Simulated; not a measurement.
A plane-wave DFT run (scalar-relativistic PAW potentials unless the input names others): input and command.

```yaml
crystal:
  lattice:
    - [0.0, 2.02076075, 2.02076075]
    - [2.02076075, 0.0, 2.02076075]
    - [2.02076075, 2.02076075, 0.0]
  atoms:
    - { symbol: Re, position: [0.0, 0.0, 0.0] }
basis:
  ecutwfc: 420
kpoints:
  mp_grid: { grid: [18, 18, 18] }
hamiltonian:
  xc: pbe
scf:
  occupations: { method: gaussian, width: 0.1 }
  max_iter: 2
output:
  forces: true
  eigenvalues: true
  stress: true
```

```bash
dft run input.yaml --threads 1 --pin off --max-ram 1331MiB --backend cpu --events-out ev --progress --plain --runs-dir out
```

Abridged log:
```
Basis set: ecut = 420 eV, 331 PW (Γ), exchange–correlation on 40×40×40 points (8 copies of the dense FFT grid, shifted against one another)
Bands: 12, of which v1, the nominal top of the filled ones, is band 8 counted from 1 (7 counted from 0)
Symmetry: 48 space group operations
k-points: 195 of 5832
SCF iter   1: F=—  HF=-10867.871053 eV  |F-HF|=—  |Δ(HF+E_count)|=         —  Δρ=6.47e-3  dr2=1.58e-3  ethr=1.77e-3  ⟨swp⟩=3.8  Hψ=24406  notcnv=0
SCF iter   2: F=—  HF=-10867.871772 eV  |F-HF|=—  |Δ(HF+E_count)|=   7.19e-4  Δρ=3.23e-3  dr2=3.66e-4  ethr=1.05e-5  ⟨swp⟩=2.9  Hψ=12192  notcnv=0
```

Q: What should be changed?

A: The fault is too few SCF iterations (scf.max_iter: not typed → 2, the first being the value of the sound run). Setting it back cures it. The log, from which this was withheld above, says: «Error: did not converge after 2 iterations: dr2 = 3.66e-4 (threshold 1.00e-7), under the density mixer `msr1`, which `scf.mixing.algorithm: auto` chose by the deck's other keys (type `scf.mixing.algorithm: msr1` to keep it); raise `scf.max_iter`, which need not help a stalled SCF, or adjust the mixing (`scf.mixing`) or, under a smearing, its width (`scf.occupations.width` …» The run stopped without converging. A reference run from the same start on usual settings converged with pressure -27.85 GPa, largest force 0.000 eV/Å, no gap on the mesh.

Of two timed runs behind this (1 unconverged or failed), the shorter lasted 3.6 s of wall time and the longer 6.4 s, on one thread (processor not recorded). The program was a development build.
